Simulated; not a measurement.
# CaCd (Pm-3m): comparison of functionals at one structure from a Python script

How far apart do the functionals lie for CaCd (Pm-3m) at one structure? The task is a comparison of functionals at one structure, for CaCd (Pm-3m).

Computed with the Python package of the program. The levels of theory stand in the script.

## Step 1: Starting point

It takes space group Pm-3m (No. 221, cubic). Conventional cell: a = 3.809 Å, b = 3.809 Å, c = 3.809 Å, α = 90.00°, β = 90.00°, γ = 90.00°. Ca (site symmetry m-3m) has 8 Cd at 3.30 Å as nearest neighbours. Cd (site symmetry m-3m) is surrounded by 8 Ca at 3.30 Å.

No structure file is read: the coordinates are typed or built in the script.

## Step 2: The script

The input, cacd.py:

```python
# -*- coding: utf-8 -*-
'''Functional comparison for CaCd (totals differ with the potentials too).'''

import warnings

import dft as az

warnings.simplefilter('ignore', az.DeckWarning)

lattice = az.Lattice.of(
    (3.8093, 0.0, 0.0),
    (0.0, 3.8093, 0.0),
    (0.0, 0.0, 3.8093),
)
sites = [
    ('Ca', (0.0, 0.0, 0.0)),
    ('Cd', (0.5, 0.5, 0.5)),
]
system = az.Crystal(lattice=lattice)
for symbol, position in sites:
    system = system.atom(symbol, position)

setup = (
    system.calculation()
    .kpoints(density=3.4)
    .occupations('methfessel_paxton')
    .scf(tolerance=1e-07)
    .stress()
    .band_table()
)

rows = []
for value in ['rpbe', 'blyp', 'pbe']:
    data = setup.functional(value).run(threads=1, backend='cpu').report
    rows.append((value, data['free_energy_ev'] / len(data['lattice']['sites']), data['n_iterations'], sum(data['stress_gpa'][i][i] for i in range(3)) / 3, data['gap_by_band_count_ev'], data['n_kpoints']))

print('  functional   F/atom (eV)    iterations       P (GPa)  gap by band count (eV)      k-points')
for row in rows:
    print(f'{str(row[0]):>12s}  {row[1]:12.5f}  {row[2]:12d}  {row[3]:12.3f}  {row[4]:22.3f}  {row[5]:12d}')
```

## Step 3: Launch

The run is started by

```console
$ python cacd.py
```

Log:

```text
  functional   F/atom (eV)    iterations       P (GPa)  gap by band count (eV)      k-points
        rpbe   -5042.25787             6         3.229                  -2.099            20
        blyp   -5046.75552             7         2.570                  -2.117            20
         pbe   -5035.99962             5         1.443                  -2.091            20
```

Run time: 5.1 s. Hardware: 1 thread, shared host.

Lines on the test bed's own set-up are left out of the output.

A comment line of the script is reworded here; the code is as run.

## Step 4: The engine's runs

One row for each of the 3 runs:

```
run  functional  energy (eV/atom)  pressure (GPa)  SCF cycles  CPU time (s)
  1        rpbe        -5042.2579            3.23           6             1
  2        blyp        -5046.7555            2.57           7           1.6
  3         pbe        -5035.9996            1.44           5           1.4
```

Energies are free energies F = E - TS of the smeared occupations. Totals hang on method, basis and potentials, so only like runs compare.

## Step 5: Results

| quantity | value |
| --- | --- |
| runs compared | 3 |
| pressure at this cell | 1.4 (pbe) to 3.2 GPa (rpbe) |

**Reading.** From lowest to highest: PBE (1.4 GPa), BLYP (2.6 GPa) and RPBE (3.2 GPa). At a fixed cell a lower pressure usually means a smaller equilibrium volume, so PBE prefers the smallest cell and RPBE the largest. Reading the output:
- The mesh is modest for a metal, so energies can be off by several to tens of meV an atom and pressures by half a GPa or more; differences at equal mesh fare better.
- The program warned that this SCF threshold is loose for forces or stresses.
- Pressure is positive in compression.
- The structure comes from a database of computed cells and needn't be a stable or known phase.
- Total energies of different functionals can't be compared; pressures, moments and gaps at this one structure can.
